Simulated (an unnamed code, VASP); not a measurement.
**CuAu3: VASP beside the unnamed code**

File INCAR:

```
  PREC = Accurate
  ENCUT = 520
  EDIFF = 1E-6
  ISMEAR = 0
  SIGMA = 0.2
  LREAL = F
  LASPH = T
  NELM = 100
  ALGO = Normal
  ISIF = 2
  LWAVE = F
  LCHARG = F
  GGA = PE
  NBANDS = 30
```

File KPOINTS:

```
regular mesh
0
Gamma
  5 5 5
```

POSCAR

```
CuAu3
1.0
    3.9800000000      0.0000000000      0.0000000000
    0.0000000000      3.9800000000      0.0000000000
    0.0000000000      0.0000000000      3.9800000000
Cu Au
1 3
Direct
    0.0000000000      0.0000000000      0.0000000000
    0.0000000000      0.5000000000      0.5000000000
    0.5000000000      0.0000000000      0.5000000000
    0.5000000000      0.5000000000      0.0000000000
```

Input for the unnamed code:

```yaml
crystal:
  lattice:
    - [3.98, 0.0, 0.0]
    - [0.0, 3.98, 0.0]
    - [0.0, 0.0, 3.98]
  atoms:
    - { symbol: Cu, position: [0.0, 0.0, 0.0] }
    - { symbol: Au, position: [0.0, 0.5, 0.5] }
    - { symbol: Au, position: [0.5, 0.0, 0.5] }
    - { symbol: Au, position: [0.5, 0.5, 0.0] }
basis:
  ecutwfc: 470.0
kpoints:
  mp_grid:
    grid: [5, 5, 5]
hamiltonian:
  xc: pbe
scf:
  occupations:
    method: gaussian
    width: 0.2
output:
  stress: true
```

Alike in both runs: task single point; functional PBE; k mesh 5 × 5 × 5; occupations gaussian, width 0.2 eV; no spin polarisation.

|  | VASP | unnamed code |
| --- | --- | --- |
| version | VASP 6.6.1 | unnamed code |
| potentials or method | VASP PAW PBE potentials, release 64 (Cu, Au) | plane waves, PAW |
| plane-wave cutoff (eV) | 520 | 470 |
| valence electrons in the cell | 44 | 76 |

```tsv
	VASP	unnamed code	unnamed code less VASP
pressure (GPa)	8.1	8.3	+0.19
```

With one functional, cell and mesh, what is left measures potentials, basis and numerics. The two sets of potentials don't hold the same shells in valence.

The runs have no spin-orbit coupling, so splittings on Au are missing.
